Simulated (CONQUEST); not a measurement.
Crystal: Ge.

```
CELL_PARAMETERS angstrom
4.00068 0.00000 0.00000
0.00000 4.00068 0.00000
0.00000 0.00000 5.65782
ATOMIC_POSITIONS crystal
Ge 0.00000 0.50000 0.25000
Ge 0.50000 0.00000 0.75000
Ge 0.00000 0.00000 0.50000
Ge 0.50000 0.50000 0.00000
```

* Program: CONQUEST 1.3
* Task: single point
* Functional: PBE
* Potentials or basis: PseudoDojo NC PBE, SZ, grid cutoff 120 Ha
* k mesh: 7 × 7 × 5
* Occupations: fermi-dirac, width 0.05 eV
* Spin: no spin polarisation

On this cell: pressure 9.0 GPa; largest force zero by symmetry; band gap on the k mesh 0.25 eV.

The same run follows on a disturbed copy (atoms moved at random, drawn with an rms of 0.05 Å):

```
CELL_PARAMETERS angstrom
4.00068 0.00000 0.00000
0.00000 4.00068 0.00000
0.00000 0.00000 5.65782
ATOMIC_POSITIONS crystal
Ge 0.00045 0.51385 0.24711
Ge 0.50045 0.01385 0.74711
Ge 0.00157 0.00202 0.49142
Ge 0.50157 0.50203 0.99142
```

Problem. What changes?

Solution. The energy moves by +13.6 meV/atom; pressure 9.0 GPa; largest force 0.978 eV/Å; band gap on the k mesh none (metal or under the smearing width).

Forces on the atoms (eV/Å):
```
Ge   0.064 -0.807 -0.548
Ge   0.064 -0.807 -0.548
Ge  -0.057  0.807  0.545
Ge  -0.057  0.807  0.545
```

Caveats: the atomic basis is small; the box holds several primitive cells, so bands are folded and the points are those of the box's own zone; the basis of atomic orbitals isn't converged, which shifts pressures, moduli and gaps; the run breaks the cell's symmetry a little (some runs).

Of two timed runs behind this (PBE single point), the shorter took 11 s of wall time and the longer 12 s, on one thread of Intel Xeon 6975P-C (Granite Rapids). Launch command: `Conquest`. The hosts were shared with other jobs, which can slow a run.
